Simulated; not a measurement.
input.yaml

```yaml
crystal:
  lattice:
    - [4.7544657811, 0.0, 0.0]
    - [-2.3772328906, 4.1174881479, 0.0]
    - [0.0, 0.0, 8.6248466951]
  atoms:
    - { symbol: Al, position: [0.0, 0.0, 0.75] }
    - { symbol: Al, position: [0.0, 0.0, 0.25] }
    - { symbol: Al, position: [0.3333333333, 0.6666666667, 0.75] }
    - { symbol: Al, position: [0.6666666667, 0.3333333333, 0.25] }
    - { symbol: Al, position: [0.3360906853, 0.3360906853, 0.0] }
    - { symbol: Al, position: [0.0, 0.3360906853, 0.5] }
    - { symbol: Al, position: [0.3360906853, 0.0, 0.5] }
    - { symbol: Al, position: [0.6639093147, 0.0, 0.0] }
    - { symbol: Al, position: [0.0, 0.6639093147, 0.0] }
    - { symbol: Al, position: [0.6639093147, 0.6639093147, 0.5] }
    - { symbol: W, position: [0.3333333333, 0.6666666667, 0.25] }
    - { symbol: W, position: [0.6666666667, 0.3333333333, 0.75] }
basis:
  ecutwfc: 420
kpoints:
  mp_grid: { grid: [9, 9, 4] }
hamiltonian:
  xc: pbe
scf:
  occupations: { method: gaussian, width: 0.1 }
output:
  forces: true
  stress: true
  eigenvalues: true
relax:
  adjacent_minimum: "off"
  f_tol: 0.01
  max_steps: 30
  cell: { stress_tol: 0.1, fix: [volume] }
```

Command:
```bash
dft run input.yaml --threads 2 --pin off --max-ram 5120MiB --backend cpu --events-out ev --progress --plain --runs-dir out
```

Theory: DFT PBE, scalar-relativistic, plane waves, PAW.

Part of what the program printed, abridged (iterations and final results):

```
SCF iter   1: F=—  HF=-26145.844030 eV  |F-HF|=—  |Δ(HF+E_count)|=         —  Δρ=3.21e-3  dr2=2.31e-2  ethr=1.77e-3  ⟨swp⟩=7.0  Hψ=7058  notcnv=0  defer=2
SCF iter   2: F=—  HF=-26145.843131 eV  |F-HF|=—  |Δ(HF+E_count)|=   8.99e-4  Δρ=1.79e-3  dr2=4.86e-3  ethr=3.99e-5  ⟨swp⟩=1.1  Hψ=1767  notcnv=0  defer=3
SCF iter   3: F=—  HF=-26145.843043 eV  |F-HF|=—  |Δ(HF+E_count)|=   8.84e-5  Δρ=3.49e-4  dr2=2.43e-4  ethr=8.38e-6  ⟨swp⟩=2.6  Hψ=1949  notcnv=0  defer=3
SCF iter   4: F=—  HF=-26145.843001 eV  |F-HF|=—  |Δ(HF+E_count)|=   4.18e-5  Δρ=5.24e-5  dr2=4.08e-6  ethr=4.18e-7  ⟨swp⟩=2.4  Hψ=1970  notcnv=0  defer=3
SCF iter   5: F=—  HF=-26145.842882 eV  |F-HF|=—  |Δ(HF+E_count)|=   1.19e-4  Δρ=7.87e-6  dr2=8.29e-8  ethr=1.72e-10  ⟨swp⟩=8.6  Hψ=7711  notcnv=0
SCF iter   6: F=-26145.842882 eV  HF=-26145.842882 eV  |F-HF|=1.30e-9  |Δ(HF+E_count)|=   8.72e-9  Δρ=1.43e-6  dr2=3.43e-9  ethr=1.43e-10  ⟨swp⟩=2.0  Hψ=4001  notcnv=0
SCF 1 converged in 6 iterations: F = -26145.842882 eV  dr2 = 3.43e-9
relax step   1: F+E_penalty+E_count = -26145.84288199 eV  Δ(F+E_penalty+E_count) = +0.000e0 eV  max|allowed force component| = 4.950e-2 eV/Å  Δτ_max = 0.0000 Å  P = +14.564 GPa  Ω = 168.844 Å³  fix = [volume]  reactions: volume +14.564 GPa (6 SCF iters, dr2 threshold 1.00e-7 eV, accepted)
Initial density: handed on by an earlier stage of this run
Initial wavefunctions: those handed on with the density
SCF iter   1: F=—  HF=-26145.843927 eV  |F-HF|=—  |Δ(HF+E_count)|=         —  Δρ=3.33e-4  dr2=4.44e-4  ethr=6.70e-7  ⟨swp⟩=2.0  Hψ=7071  notcnv=0
SCF iter   2: F=—  HF=-26145.843857 eV  |F-HF|=—  |Δ(HF+E_count)|=   7.08e-5  Δρ=1.87e-4  dr2=1.43e-4  ethr=6.70e-7  ⟨swp⟩=1.0  Hψ=1476  notcnv=0
SCF iter   3: F=—  HF=-26145.843700 eV  |F-HF|=—  |Δ(HF+E_count)|=   1.57e-4  Δρ=2.41e-5  dr2=2.16e-6  ethr=2.47e-7  ⟨swp⟩=2.2  Hψ=2000  notcnv=0
SCF iter   4: F=-26145.843699 eV  HF=-26145.843699 eV  |F-HF|=3.45e-8  |Δ(HF+E_count)|=   8.80e-7  Δρ=4.12e-6  dr2=4.44e-8  ethr=3.72e-9  ⟨swp⟩=2.0  Hψ=2131  notcnv=0
SCF iter   5: F=-26145.843699 eV  HF=-26145.843699 eV  |F-HF|=6.18e-10  |Δ(HF+E_count)|=   1.04e-8  Δρ=7.75e-7  dr2=1.05e-9  ethr=7.66e-11  ⟨swp⟩=2.3  Hψ=2002  notcnv=0
SCF iter   6: F=-26145.843699 eV  HF=-26145.843699 eV  |F-HF|=4.37e-11  |Δ(HF+E_count)|=  4.40e-10  Δρ=1.46e-7  dr2=5.28e-11  ethr=1.81e-12  ⟨swp⟩=1.3  Hψ=4049  notcnv=0
SCF 2 converged in 6 iterations: F = -26145.843699 eV  dr2 = 5.28e-11
relax step   2: F+E_penalty+E_count = -26145.84369911 eV  Δ(F+E_penalty+E_count) = -8.171e-4 eV  max|allowed force component| = 7.220e-4 eV/Å  Δτ_max = 0.0042 Å  P = +14.512 GPa  Ω = 168.844 Å³  energy of the carried Pulay correction = +2.593e-17 eV  fix = [volume]  reactions: volume +14.512 GPa (6 SCF iters, dr2 threshold 1.81e-7 eV, accepted)
Initial wavefunctions: pseudopotential atomic-orbital guess (no wavefunctions were taken with the density)
SCF iter   1: F=—  HF=-26145.843784 eV  |F-HF|=—  |Δ(HF+E_count)|=         —  Δρ=4.36e-6  dr2=2.57e-8  ethr=4.27e-7  ⟨swp⟩=2.8  Hψ=10177  notcnv=0
SCF iter   2: F=—  HF=-26145.843681 eV  |F-HF|=—  |Δ(HF+E_count)|=   1.03e-4  Δρ=1.95e-6  dr2=4.10e-9  ethr=4.43e-11  ⟨swp⟩=3.1  Hψ=3295  notcnv=0
SCF iter   3: F=—  HF=-26145.843681 eV  |F-HF|=—  |Δ(HF+E_count)|=  7.28e-10  Δρ=1.40e-6  dr2=2.09e-9  ethr=7.07e-12  ⟨swp⟩=1.0  Hψ=1476  notcnv=0
SCF iter   4: F=-26145.843681 eV  HF=-26145.843681 eV  |F-HF|=2.18e-11  |Δ(HF+E_count)|=  7.13e-10  Δρ=1.73e-7  dr2=5.17e-11  ethr=3.60e-12  ⟨swp⟩=2.2  Hψ=2219  notcnv=0
SCF iter   5: F=-26145.843681 eV  HF=-26145.843681 eV  |F-HF|=3.64e-12  |Δ(HF+E_count)|=  7.28e-12  Δρ=7.24e-8  dr2=9.52e-12  ethr=1.00e-12  ⟨swp⟩=1.0  Hψ=1476  notcnv=0
SCF iter   6: F=-26145.843681 eV  HF=-26145.843681 eV  |F-HF|=7.28e-12  |Δ(HF+E_count)|=  7.28e-12  Δρ=4.35e-8  dr2=3.04e-12  ethr=1.00e-12  ⟨swp⟩=1.0  Hψ=1476  notcnv=0
SCF iter   7: F=-26145.843681 eV  HF=-26145.843681 eV  |F-HF|=3.64e-12  |Δ(HF+E_count)|=  1.46e-11  Δρ=2.01e-8  dr2=6.21e-13  ethr=1.00e-12  ⟨swp⟩=1.0  Hψ=1476  notcnv=0
SCF iter   8: F=-26145.843681 eV  HF=-26145.843681 eV  |F-HF|=7.28e-12  |Δ(HF+E_count)|=    0.00e0  Δρ=1.06e-8  dr2=1.75e-13  ethr=1.00e-12  ⟨swp⟩=1.2  Hψ=3182  notcnv=0
SCF 3 converged in 8 iterations: F = -26145.843681 eV  dr2 = 1.75e-13
SCF converged after 8 iterations
Free energy (F): -26145.843681 eV
Harris-Foulkes:  -26145.843681 eV  (|F-HF|=7.28e-12)
Internal energy: -26145.834462 eV  (E = F + TS)
E sigma→0 (E₀):  -26145.839071 eV
Entropy (-TS):   -0.009219 eV (-0.768 meV/atom)
Fermi energy:    12.107973 eV
--- Per-component energies (eV) ---
  E_band       = -221.406795
  E_kinetic    = 1161.326668
  E_local      = -2499.861820  (includes V_loc(G=0)·N_el)
  E_nonlocal   = 110.060715
  E_hartree    = 1041.656713
  E_xc         = -944.753268
  E_vxc        = -784.855010  (∫ρ·V_xc dr)
  E_paw        = -21803.214734  (= ΣΔE_a)
  E_vpaw       = -291.390622  (= ΣTr[D̂ρ^β])
  E_aug_tail   = -0.000141  (compensation charges beyond the density's cutoff)
  E_ewald      = -3211.048595
  E_smearing   = -0.009219  (= −TS)
--- Forces (eV/Å), atoms counted from 1 ---
  atom   1  Al     0.00000000     0.00000000     0.00000000
  atom   2  Al     0.00000000     0.00000000     0.00000000
  atom   3  Al     0.00000000     0.00000000     0.00000000
  atom   4  Al     0.00000000     0.00000000     0.00000000
  atom   5  Al    -0.00035833    -0.00062064     0.00000000
  atom   6  Al     0.00035833    -0.00062064     0.00000000
  atom   7  Al    -0.00071665     0.00000000     0.00000000
  atom   8  Al     0.00071665     0.00000000     0.00000000
  atom   9  Al    -0.00035833     0.00062064     0.00000000
  atom  10  Al     0.00035833     0.00062064     0.00000000
  atom  11  W      0.00000000     0.00000000     0.00000000
  atom  12  W      0.00000000     0.00000000     0.00000000
--- Stress (GPa, compression-positive) ---
       14.558815       0.000000       0.000000
        0.000000      14.558815       0.000000
        0.000000       0.000000      14.417238
  P = ⅓ Tr σ = 14.5116 GPa (145.116 kbar)
--- Band table (eV; the first three rows and the last of 36) ---
  k-point 0: bands = ["-61.1329", "-61.1329", "-25.5888", "-25.5861", "-25.4114", "-25.4114", "-25.4111", "-25.4111", "0.3186", "2.2545", "2.5372", "7.0590", "7.5158", "7.5158", "7.8010", "7.9037", "7.9037", "8.1355", "8.6595", "8.9220", "8.9220", "9.4948", "9.4948", "9.5977", "10.2798", "10.5538", "10.5538", "11.1874", "11.5482", "11.5482", "12.1063", "12.1063", "12.8875", "13.6464", "13.6464", "14.0086", "15.1358", "15.1358", "15.6408", "15.7901", "15.9648"]
  k-point 1: bands = ["-61.1329", "-61.1329", "-25.5884", "-25.5865", "-25.4115", "-25.4113", "-25.4112", "-25.4110", "0.4535", "1.5021", "3.4865", "6.0362", "7.5428", "7.5489", "7.8022", "7.8147", "8.2303", "8.3056", "9.0208", "9.0950", "9.2386", "9.3710", "9.4704", "9.7843", "9.8211", "10.2095", "10.4991", "11.2292", "11.2564", "11.6247", "12.3194", "12.6630", "13.1438", "13.1662", "13.7567", "14.4204", "14.5251", "14.7017", "15.4938", "15.7978", "15.9114"]
  k-point 2: bands = ["-61.1329", "-61.1329", "-25.5874", "-25.5874", "-25.4115", "-25.4115", "-25.4111", "-25.4111", "0.8532", "0.8532", "4.7153", "4.7153", "7.6426", "7.6426", "7.6536", "7.6536", "8.5650", "8.5650", "8.9682", "8.9682", "9.2985", "9.2985", "9.5075", "9.5075", "10.5691", "10.5691", "10.7194", "10.7194", "10.9804", "10.9804", "12.7942", "12.7942", "13.3678", "13.3678", "13.5821", "13.5821", "15.2786", "15.2786", "15.4304", "15.4304", "15.7337"]
  k-point 35: bands = ["-61.1329", "-61.1329", "-25.5871", "-25.5871", "-25.4137", "-25.4137", "-25.4137", "-25.4137", "3.5638", "3.5638", "3.7191", "3.7191", "3.9474", "3.9474", "6.9062", "6.9062", "7.2595", "7.2595", "8.0816", "8.0816", "9.6883", "9.6883", "10.5575", "10.5575", "10.7180", "10.7180", "11.5566", "11.5566", "12.6448", "12.6448", "13.3189", "13.3189", "14.1210", "14.1210", "14.8107", "14.8107", "15.5950", "15.5950", "16.0874", "16.0874", "16.6724"]
--- Relaxed structure (2 steps of the walk, 2 accepted, 1 SCFs on fresh bases) ---
  F+E_penalty+E_count = -26145.84368057 eV   max|allowed force component| = 7.167e-4 eV/Å   (the final SCF, on the basis selected at the relaxed cell)
  cell:  # Å, volume = 168.8439 Å³
    - [4.75139496, 0.0, 0.0]
    - [-2.37569748, 4.11482874, 0.0]
    - [0.0, 0.0, 8.63599873]
  atoms:
    - { symbol: Al, position: [0.0, 0.0, 0.74999999] }
    - { symbol: Al, position: [0.0, 0.0, 0.24999999] }
    - { symbol: Al, position: [0.33333333, 0.66666666, 0.74999999] }
    - { symbol: Al, position: [0.66666666, 0.33333333, 0.24999999] }
    - { symbol: Al, position: [0.33520574, 0.33520574, 0.0] }
    - { symbol: Al, position: [0.0, 0.33520574, 0.49999999] }
    - { symbol: Al, position: [0.33520574, 0.0, 0.49999999] }
    - { symbol: Al, position: [0.66479425, 0.0, 0.0] }
    - { symbol: Al, position: [0.0, 0.66479425, 0.0] }
    - { symbol: Al, position: [0.66479425, 0.66479425, 0.49999999] }
    - { symbol: W, position: [0.33333333, 0.66666666, 0.24999999] }
    - { symbol: W, position: [0.66666666, 0.33333333, 0.74999999] }
```

The relaxation met its thresholds.

The run took 20 s on 2 threads of Intel(R) Xeon(R) 6975P-C (Granite Rapids), with other jobs on the host, peak memory 0.55 GiB.

Spin–orbit coupling is left out, which can shift energies with elements as heavy as these.